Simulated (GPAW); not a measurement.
# PbS (Galena) (Fm-3m) in GPAW: further runs

Runs on PbS (Galena). Level: GLLB-SC. Tasks: single point, dielectric tensor, optical spectrum, energy-loss spectrum.

Everything below comes from runs of GPAW 26.7.0. Logs are shortened: lines on timing, memory, paths and dates and some standing lists are left out, and cuts for length are marked. The log counts tension as positive stress, the text compression.

**Experimental background.**

From a printed reference work, monograph, for a bulk crystal of PbS at 300 K: high-frequency dielectric constant 17.2.

The runs below are set against these values where they give the same quantity.

### 1 The structure

The structure is cubic, space group Fm-3m (No. 225). The conventional cell has a = 5.931 Å, b = 5.931 Å, c = 5.931 Å, α = 90.00°, β = 90.00°, γ = 90.00°. Pb (site symmetry m-3m) has 6 S at 2.97 Å as nearest neighbours. Around S (site symmetry m-3m) lie 6 Pb at 2.97 Å.

### 2 Single point, GLLB-SC

run.py

```python
from ase.dft.bandgap import bandgap
from ase.io import read, write
from gpaw import GPAW, PW

atoms = read('PbS.cif')

calc = GPAW(mode=PW(500),
            xc='GLLBSC',
            kpts={'size': (6, 6, 6), 'gamma': True},
            occupations={'name': 'fermi-dirac', 'width': 0.01},
            nbands=19,
            convergence={'density': 1e-05, 'energy': 1e-05},
            maxiter=150,
            txt='gpaw.txt')
atoms.calc = calc
energy = atoms.get_potential_energy()
calc.write('gs.gpw')
write('result.traj', atoms)
print('Fermi level:', round(calc.get_fermi_level(), 4), 'eV')
print(f'Gap: {bandgap(calc)[0]:.4f} eV, direct: {bandgap(calc, direct=True)[0]:.4f} eV')
```

PbS.cif

```cif
data_PbS
_cell_length_a 4.19420387
_cell_length_b 4.19420387
_cell_length_c 4.19420387
_cell_angle_alpha 60.00000000
_cell_angle_beta 60.00000000
_cell_angle_gamma 60.00000000
_space_group_name_H-M_alt 'P1'
_space_group_name_Hall 'P 1'
_space_group_IT_number 1
loop_
_space_group_symop_operation_xyz
'x,y,z'
loop_
_atom_site_label
_atom_site_type_symbol
_atom_site_symmetry_multiplicity
_atom_site_Wyckoff_symbol
_atom_site_fract_x
_atom_site_fract_y
_atom_site_fract_z
_atom_site_occupancy
Pb1 Pb 1 a 0.0000000000 0.0000000000 0.0000000000 1
S1 S 1 a 0.5000000000 0.5000000000 0.5000000000 1
```

Potentials or basis: the program's PAW data sets (release 1.2.1) made for this functional, pw.

Command:

```sh
$ OMP_NUM_THREADS=1 python run.py
```

gpaw.txt:

```text
___ ___ ___ _ _ _
 |   |   |_  | | | |
 | | | | | . | | | |
 |__ |  _|___|_____|  26.7.0
 |___|_|

Input parameters:
  convergence: {density: 1e-05,
                energy: 1e-05}
  kpts: {gamma: True,
         size: (6, 6, 6)}
  maxiter: 150
  mode: {ecut: 500.0,
         name: pw}
  nbands: 19
  occupations: {name: fermi-dirac,
                width: 0.01}
  xc: GLLBSC

System changes: positions, numbers, cell, pbc, initial_charges, initial_magmoms

Initialize ...

species:
  Pb:
    name:    Lead
    Z:       82.0
    valence: 14
    core:    68
    charge:  0.0  # [|e|]
    compensation charges:
      type: gauss
      rc: 0.38  # [Å]
      lmax: 2
    cutoffs:
      filter: 2.36  # [Å]
      core: 2.43  # [Å]
    projectors
    | kind |    occ | energy [eV] | rcut [Å] |
    |------|--------|-------------|----------|
    |   6s |  2.000 |     -13.011 |    1.259 |
    |   6p |  2.000 |      -4.841 |    1.275 |
    |   5d | 10.000 |     -22.546 |    1.217 |
    |    s |        |      14.200 |    1.259 |
    |    p |        |      22.370 |    1.275 |
    |    d |        |       4.665 |    1.217 |

    Using partial waves for Pb as LCAO basis

  S:
    name:    Sulfur
    Z:       16.0
    valence: 6
    core:    10
    charge:  0.0  # [|e|]
    compensation charges:
      type: gauss
      rc: 0.24  # [Å]
      lmax: 2
    cutoffs:
      filter: 1.77  # [Å]
      core: 1.66  # [Å]
    projectors
    | kind |    occ | energy [eV] | rcut [Å] |
    |------|--------|-------------|----------|
    |   3s |  2.000 |     -20.260 |    0.974 |
    |   3p |  4.000 |     -10.120 |    0.979 |
    |    s |        |       6.952 |    0.974 |
    |    p |        |      17.091 |    0.979 |
    |    d |        |       0.000 |    0.900 |

    Using partial waves for S as LCAO basis

Reference energy: -577966.790379  # eV

Spin-paired calculation

Convergence criteria:
 Maximum [total energy] change in last 3 cyles: 1e-05 eV / valence electron
 Maximum integral of absolute [dens]ity change: 1e-05 electrons / valence electron
 Maximum integral of absolute [eigenst]ate change: 4e-08 eV^2 / valence electron
 Maximum number of scf [iter]ations: 150
 (Square brackets indicate name in SCF output, whereas a 'c' in
 the SCF output indicates the quantity has converged.)

Symmetries present (total): 48

  ( 1  0  0)  ( 1  0  0)  ( 1  0  0)  ( 1  0  0)  ( 1  0 -1)  ( 1  0 -1)
  ( 1  0 -1)  ( 1 -1  0)  ( 0  1  0)  ( 0  0  1)  ( 1  0  0)  ( 1 -1  0)
  ( 1 -1  0)  ( 1  0 -1)  ( 0  0  1)  ( 0  1  0)  ( 1 -1  0)  ( 1  0  0)

  ( 1  0 -1)  ( 1  0 -1)  ( 1 -1  0)  ( 1 -1  0)  ( 1 -1  0)  ( 1 -1  0)
  ( 0  1 -1)  ( 0  0 -1)  ( 1  0  0)  ( 1  0 -1)  ( 0 -1  1)  ( 0 -1  0)
  ( 0  0 -1)  ( 0  1 -1)  ( 1  0 -1)  ( 1  0  0)  ( 0 -1  0)  ( 0 -1  1)

  ( 0  1  0)  ( 0  1  0)  ( 0  1  0)  ( 0  1  0)  ( 0  1 -1)  ( 0  1 -1)
  ( 1  0  0)  ( 0  1 -1)  ( 0  0  1)  (-1  1  0)  ( 1  0 -1)  ( 0  1  0)
  ( 0  0  1)  (-1  1  0)  ( 1  0  0)  ( 0  1 -1)  ( 0  0 -1)  (-1  1  0)

  ( 0  1 -1)  ( 0  1 -1)  ( 0  0  1)  ( 0  0  1)  ( 0  0  1)  ( 0  0  1)
  ( 0  0 -1)  (-1  1  0)  ( 1  0  0)  ( 0  1  0)  ( 0 -1  1)  (-1  0  1)
  ( 1  0 -1)  ( 0  1  0)  ( 0  1  0)  ( 1  0  0)  (-1  0  1)  ( 0 -1  1)

  ( 0  0 -1)  ( 0  0 -1)  ( 0  0 -1)  ( 0  0 -1)  ( 0 -1  1)  ( 0 -1  1)
  ( 1  0 -1)  ( 0  1 -1)  ( 0 -1  0)  (-1  0  0)  ( 1 -1  0)  ( 0  0  1)
  ( 0  1 -1)  ( 1  0 -1)  (-1  0  0)  ( 0 -1  0)  ( 0 -1  0)  (-1  0  1)

  ( 0 -1  1)  ( 0 -1  1)  ( 0 -1  0)  ( 0 -1  0)  ( 0 -1  0)  ( 0 -1  0)
  ( 0 -1  0)  (-1  0  1)  ( 1 -1  0)  ( 0  0 -1)  ( 0 -1  1)  (-1  0  0)
  ( 1 -1  0)  ( 0  0  1)  ( 0 -1  1)  (-1  0  0)  ( 1 -1  0)  ( 0  0 -1)

  (-1  1  0)  (-1  1  0)  (-1  1  0)  (-1  1  0)  (-1  0  1)  (-1  0  1)
  ( 0  1  0)  ( 0  1 -1)  (-1  0  1)  (-1  0  0)  ( 0  0  1)  ( 0 -1  1)
  ( 0  1 -1)  ( 0  1  0)  (-1  0  0)  (-1  0  1)  ( 0 -1  1)  ( 0  0  1)

  (-1  0  1)  (-1  0  1)  (-1  0  0)  (-1  0  0)  (-1  0  0)  (-1  0  0)
  (-1  1  0)  (-1  0  0)  ( 0  0 -1)  ( 0 -1  0)  (-1  1  0)  (-1  0  1)
  (-1  0  0)  (-1  1  0)  ( 0 -1  0)  ( 0  0 -1)  (-1  0  1)  (-1  1  0)

216 k-points: 6 x 6 x 6 Monkhorst-Pack grid + [1/12,1/12,1/12]
16 k-points in the irreducible part of the Brillouin zone
       k-points in crystal coordinates                weights
   0:     0.00000000    0.00000000    0.00000000          1/216
   1:     0.16666667    0.16666667    0.00000000          6/216
   2:     0.16666667    0.16666667    0.16666667          8/216
   3:     0.33333333    0.16666667    0.16666667         12/216
   4:     0.33333333    0.33333333   -0.33333333         12/216
   5:     0.33333333    0.33333333    0.00000000          6/216
   6:     0.33333333    0.33333333    0.16666667         24/216
   7:     0.33333333    0.33333333    0.33333333          8/216
   8:     0.50000000    0.33333333   -0.33333333         24/216
   9:     0.50000000    0.33333333   -0.16666667         12/216
          ...
  15:     0.50000000    0.50000000    0.50000000          4/216

Wave functions: Plane wave expansion
  Cutoff energy: 500.000 eV
  Number of coefficients (min, max): 1298, 1363
  Pulay-stress correction: 0.000000 eV/Ang^3 (de/decut=0.000000)
  Using FFTW library
  ScaLapack parameters: grid=1x1, blocksize=None
  Wavefunction extrapolation:
    Improved wavefunction reuse through dual PAW basis

Occupation numbers: Fermi-Dirac:
  width: 0.0100  # eV

Eigensolver
   Davidson(niter=2)

Densities:
  Coarse grid: 24*24*24 grid
  Fine grid: 48*48*48 grid
  Total Charge: 0.000000

Density mixing:
  Method: separate
  Backend: msr1
  Linear mixing parameter: 0.05
  old densities: 10
  Width of damping distribution: 1.1
  Damping of long wavelength oscillations: 20

Hamiltonian:
  XC and Coulomb potentials evaluated on a 48*48*48 grid
  Using the GLLBSC Exchange-Correlation functional
  External potential:
    NoExternalPotential

XC parameters: GLLBSC functional being used consists of
  -----------------------------------------------------------------------
  | Weight | Module     | Description                                   |
  -----------------------------------------------------------------------
  |  1.000 | SCREENING  | GGA_X_PBE_SOL with 2 nearest neighbor stencil |
  |  1.000 | RESPONSE   | eps=0.0500 eV                                 |
  |  1.000 | XC         | GGA_C_PBE_SOL with 2 nearest neighbor stencil |
  -----------------------------------------------------------------------

Number of atoms: 2
Number of atomic orbitals: 13
Number of bands in calculation: 19
Number of valence electrons: 20
Bands to converge: occupied

... initialized

Initializing position-dependent things.

Density initialized from atomic densities
Creating initial wave functions:
  13 bands from LCAO basis set
  6 bands from random numbers

                   S

       Pb

Atomic positions and initial magnetic moments

Positions:
   0 Pb     0.000000    0.000000    0.000000    ( 0.0000,  0.0000,  0.0000)
   1 S      4.194204    2.421525    1.712277    ( 0.0000,  0.0000,  0.0000)

Unit cell:
           periodic     x           y           z      points  spacing
  1. axis:    yes    4.194204    0.000000    0.000000    24     0.1427
  2. axis:    yes    2.097102    3.632287    0.000000    24     0.1427
  3. axis:    yes    2.097102    1.210762    3.424553    24     0.1427

  Lengths:   4.194204   4.194204   4.194204
  Angles:   60.000000  60.000000  60.000000

Effective grid spacing dv^(1/3) = 0.1557

iter:   1   -11.351543
iter:   2   -10.842398   -0.94  -1.07
iter:   3    -9.944829   -1.89  -1.11
iter:   4    -9.720019   -2.42  -1.50
iter:   5    -9.872686   -2.07  -1.63
iter:   6    -9.632220   -2.65  -1.61
iter:   7    -9.622706   -3.70  -2.30
iter:   8    -9.622281   -4.31  -2.18
iter:   9    -9.618862   -4.67  -2.42
iter:  10    -9.624917   -3.95  -2.52
iter:  11    -9.624130   -5.57  -3.57
iter:  12    -9.617969   -5.89  -3.54
iter:  13    -9.622758   -6.34  -3.46
iter:  14    -9.622248   -7.22  -4.23
iter:  15    -9.622689   -7.43c -4.77
iter:  16    -9.622362   -8.18c -4.69
iter:  17    -9.622296   -9.09c -5.09c
iter:  18    -9.622285c  -9.53c -5.06c

Converged after 18 iterations.

Dipole moment: (0.000000, 0.000000, -0.000000) |e|*Ang

Energy contributions relative to reference atoms: (reference = -577966.790379)

Kinetic:        +45.736143
Potential:      -43.512733
External:        +0.000000
XC:             -11.864736
Entropy (-ST):   -0.000000
Local:           +0.019042
SIC:             +0.000000
--------------------------
Free energy:     -9.622285
Extrapolated:    -9.622285

GLLBSC response reference energy: 5.60569 eV (from HOMO)

Showing only first 2 kpts
 Kpt  Band  Eigenvalues  Occupancy
  0     8      3.34563    2.00000
  0     9      3.34563    2.00000
  0    10     11.13732    0.00000
  0    11     11.13732    0.00000

  1     8      3.03353    2.00000
  1     9      4.42800    2.00000
  1    10      8.28241    0.00000
  1    11     10.69689    0.00000

Fermi level: 6.05441

Gap: 0.719 eV
Transition (v -> c):
  (s=0, k=15, n=9, [0.50, 0.50, 0.50]) -> (s=0, k=15, n=10, [0.50, 0.50, 0.50])
No difference between direct/indirect transitions
Writing to gs.gpw (mode='')
```

It took 14 s on 1 thread of Intel Xeon Platinum 8488C (Sapphire Rapids), shared host; peak memory 0.16 GiB.

Results:

```yaml
Band_gap_on_the_k_mesh_Kohn-Sham_part_alone: 0.72 eV, direct
```

Caveat: a model potential gives levels but no total energy; spin-orbit coupling is left out, which as a rule narrows the gap of such compounds by several tenths of an eV. A k mesh can miss the band edges.

(Part 1 of 3 ends here.)
